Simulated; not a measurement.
Density of states of LaC₂

Space group I4/mmm (No. 139). a = 3.950 Å, b = 3.950 Å, c = 6.570 Å, α = 90.00°, β = 90.00°, γ = 90.00°
```tsv
atom	site	symmetry	x	y	z
La	2a	4/mmm	0.0000	0.0000	0.0000
C	4e	4mm	0.0000	0.0000	0.4019
```

The runs use the primitive cell with vectors (-1.975, 1.975, 3.285), (1.975, -1.975, 3.285), (1.975, 1.975, -3.285) Å, to which the k mesh refers.

The cell is the one relaxed in the Materials Project (mp-2367), not relaxed further here; entries there can be hypothetical.

No spin–orbit coupling, which matters for the heavy atoms here.

Computed with an electronic-structure code, DFT, PBEsol, all-electron LAPW, scalar-relativistic.

Numerical set-up: a Γ-centred 12×12×12 k mesh, Fermi–Dirac smearing of 0.08 eV, basis error target 1 meV/atom, no spin polarisation.

States per eV and cell, averaged over 0.6 eV, from -7.0 to 1.8 eV, with energies (bin centres) from the Fermi level; empty bins are left out. The partial columns, the largest 5 alone, are projections on Löwdin-orthogonalised atomic shells (those that the program's projection atoms carry: the occupied ones and, for some elements, an empty d or f shell; other empty shells have no column), summed over atoms of an element. Weights on diffuse s and p shells depend on that basis and aren't pure angular character.

```tsv
E (eV)	total	C 2p	La 5d	La 4f	C 2s	La 5p
-6.8	0.03	0.01	0.01	0.00	0.01	0.00
-6.2	1.72	0.60	0.31	0.01	0.65	0.03
-5.6	1.39	0.50	0.18	0.02	0.58	0.07
-5.0	0.87	0.54	0.12	0.01	0.12	0.01
-4.4	2.75	2.07	0.43	0.03	0.06	0.05
-3.8	3.07	2.42	0.36	0.05	0.04	0.14
-3.2	1.49	1.04	0.21	0.03	0.11	0.04
-2.6	1.54	0.97	0.19	0.04	0.21	0.05
-2.0	0.58	0.35	0.10	0.02	0.07	0.02
-1.4	0.30	0.11	0.17	0.01	0.00	0.00
-0.8	0.50	0.18	0.27	0.04	0.01	0.00
-0.2	0.93	0.30	0.49	0.10	0.02	0.00
0.4	1.27	0.38	0.60	0.25	0.02	0.00
1.0	1.69	0.47	0.60	0.56	0.01	0.00
1.6	2.95	0.55	0.51	1.81	0.01	0.00
```

Q: Which of the resolved shells contributes most within 0.3 eV of the Fermi level?

A: La 5d, with 52 % of all states there; C 2p follows with 31 %.

Cost: the run behind this (3 atoms in its input) took 4 min of wall time on one thread (processor not recorded). The program was a development build.
